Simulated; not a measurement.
Runs of the program on GaP. It takes space group P6_3mc (No. 186, hexagonal). The conventional cell has a = 3.842 Å, b = 3.842 Å, c = 6.333 Å, α = 90.00°, β = 90.00°, γ = 120.00°. Around Ga (site symmetry 3m) lie 4 P at 2.36 to 2.37 Å. P (site symmetry 3m) has 4 Ga at 2.36 to 2.37 Å as nearest neighbours. Measurements of this composition are mostly on another form, of space group No. 216.

| task | level | potentials or basis | cell | k mesh | cutoff (eV) | smearing | points for each segment of the path | atoms under strain | gap on the mesh (eV) | pressure (GPa) | relaxed volume (Å³/atom) |
| --- | --- | --- | --- | --- | --- | --- | --- | --- | --- | --- | --- |
| relaxation of cell and atoms | BLYP+D3(BJ) | built-in PAW | relaxed | 8 × 8 × 4 | 420 | fermi-dirac 0.05 eV | - | - | 1.40 | 0.0 | (b) |
| band structure | exchange-only PBE | built-in PAW | as given | 8 × 8 × 4 | 420 | fermi-dirac 0.05 eV | 14 | - | 1.43 | 12.9 | - |
| relaxation of cell and atoms | LDA | built-in PAW | relaxed | 8 × 8 × 4 | 420 | fermi-dirac 0.05 eV | - | - | (a) | 0.0 | (c) |
| phonons | PBE | built-in PAW | as given | 7 × 7 × 4 | 420 | fixed | - | - | 1.37 | - | - |
| relaxation of cell and atoms | RPBE | built-in PAW | relaxed | 8 × 8 × 4 | 420 | fermi-dirac 0.05 eV | - | - | 1.31 | 0.0 | 21.43 |
| single point | PBE | built-in PAW | as given | 8 × 8 × 4 | 500 | fermi-dirac 0.05 eV | - | - | 1.37 | (d) | - |
| elastic constants | r2SCAN | built-in PAW | as given | 7 × 7 × 4 | 500 | fixed | - | clamped | 1.74 | 0.1 | - |

Alike in all rows: no spin polarisation.

Task: Estimate the missing entries.

Result: (a) 1.28; (b) 20.25; (c) 19.58; (d) 2.5.

Caveats: the PAW data sets come from PBE, with cores solved anew for the run's functional, which leaves a small shift of forces and pressure (some runs); the plane-wave basis is chosen anew once the cell has moved, so the energies of steps on either side of that aren't comparable (some runs); odd divisions of the mesh miss points on the zone boundary, where band edges often lie, so the gap on the mesh can be too wide (some runs).

A k mesh can miss the band edges, and the runs leave out spin-orbit coupling on Ga.

Run times: 7 timed runs behind this took 3.4 s to 2.2 min of wall time each (median 11 s), on 2 threads of Arm Neoverse V2. Of these: PBE single point (4 atoms), 3.4 s; BLYP+D3(BJ) cell relaxation (4 atoms), 9.1 s; LDA cell relaxation (4 atoms), 11 s; RPBE cell relaxation (4 atoms), 12 s; r2SCAN elastic-constant run (4 atoms), 68 s; PBE phonon run, 2.2 min. Launch command: `dft run input.yaml --threads 2 --pin off --max-ram 5120MiB --backend cpu --events-out ev --progress --plain --runs-dir out`. The times give a sense of scale, and aren't a controlled comparison. The hosts were shared, and the program was a development build.
